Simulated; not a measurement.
**TlPd3: tuning --slots**

The system is TlPd3.

```
CELL_PARAMETERS angstrom
-2.09036 2.09036 3.79616
2.09036 -2.09036 3.79616
2.09036 2.09036 -3.79616
ATOMIC_POSITIONS crystal
Tl 0.00000 0.00000 0.00000
Pd 0.25000 0.75000 0.50000
Pd 0.75000 0.25000 0.50000
Pd 0.50000 0.50000 0.00000
```

The cell comes from a database or a generator and needn't be the stable form of this composition.

| Item | Value |
| --- | --- |
| Program | unnamed code |
| Task | tuning run |
| Functional | LDA |
| Potentials or basis | PseudoDojo standard (PBE files) |
| Cutoff | 1116 eV |
| Density cutoff | 4463 eV |
| k mesh | 8 × 8 × 8 |
| Occupations | gaussian, width 0.05 eV |
| Spin | spin-orbit coupling, no magnetisation |

These are the settings of the first run; the series varies --slots, with any setting tied to it.

Hardware: 8 threads of Arm Neoverse N1.

| --slots | energy less the last converged row (meV/atom) | SCF cycles | wall time (s) | peak memory (GiB) |
| --- | --- | --- | --- | --- |
| 8 | 0.00 | 10 | 42 | 2.8 |
| 4 | 0.00 | 10 | 44 | 2.2 |
| 2 | 0.00 | 10 | 48 | 1.8 |
| 1 | 0.00 | 10 | 57 | 1.6 |

Fastest here: 8 (42 s), level within noise with 4, 2; slowest of those that converged: 1 (57 s). These are single runs, one after another on one machine, so differences under about a fifth mean little.
